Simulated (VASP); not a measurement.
CsGeBr3:

```
CELL_PARAMETERS angstrom
3.96928 2.29167 3.33497
-3.96928 2.29167 3.33497
0.00000 -4.58333 3.33497
ATOMIC_POSITIONS crystal
Cs 0.00130 0.00130 0.00130
Ge 0.47708 0.47708 0.47708
Br 0.02867 0.50547 0.50547
Br 0.50547 0.50547 0.02867
Br 0.50547 0.02867 0.50547
```

The cell comes from a database or a generator and needn't be the stable form of this composition.

| Quantity | Value |
| --- | --- |
| Program | VASP 6.6.1 |
| Task | relaxation of cell and atoms |
| Functional | PBEsol |
| Potentials or basis | VASP PAW PBE potentials, release 64 (Cs_sv, Ge_d, Br) |
| Cutoff | 600 eV |
| k mesh | 5 × 5 × 5 |
| Occupations | gaussian, width 0.03 eV |
| Spin | no spin polarisation |

At the start: pressure -0.7 GPa; volume 36.40 Å³/atom.

Task: How do energy, volume and symmetry change on relaxing?

Result: Over 17 steps the energy falls by 12.1 meV/atom and the volume is 33.19 Å³/atom (-8.8 %); space group R3m (No. 160, to 0.05 Å).

The path:
```tsv
step	energy change (eV)	largest force (eV/Å)	pressure (GPa)	volume (Å³)
1	0.0000	0.1591	-0.70	182.01
2	-0.0160	0.2532	-0.33	177.86
3	-0.0229	0.3954	0.32	171.89
4	-0.0331	0.3172	0.33	170.22
5	-0.0490	0.1594	0.47	165.25
6	-0.0499	0.1231	0.59	163.50
7	-0.0585	0.0350	0.03	166.59
8	-0.0586	0.0252	-0.07	167.02
9	-0.0586	0.0272	-0.02	166.94
10	-0.0590	0.0247	-0.03	166.79
11	-0.0598	0.0239	-0.01	166.34
12	-0.0592	0.0481	0.05	165.41
13	-0.0599	0.0315	0.02	166.05
14	-0.0601	0.0178	-0.04	166.17
15	-0.0602	0.0107	-0.08	166.25
16	-0.0603	0.0102	-0.04	166.08
17	-0.0604	0.0098	-0.03	165.95
```

Final structure:
```
Cs Ge Br
1.0
     3.87584    2.23772    3.18910
    -3.87584    2.23772    3.18910
     0.00000   -4.47543    3.18910
Cs Ge Br
1 1 3
Direct
  0.00211 0.00211 0.00211
  0.48991 0.48991 0.48991
  0.01345 0.50627 0.50627
  0.50627 0.50627 0.01345
  0.50627 0.01345 0.50627
```

Caveat: the PAW data sets were made with another functional, which shifts forces and pressure a little.

The PBEsol cell relaxation behind this (5 atoms in its input) needed 9.9 min (wall time) on 2 MPI ranks of Intel Xeon Platinum 8488C (Sapphire Rapids). Launch command: `mpirun -np 2 vasp_std > vasp.out`. The host was shared with other jobs, which can slow a run.
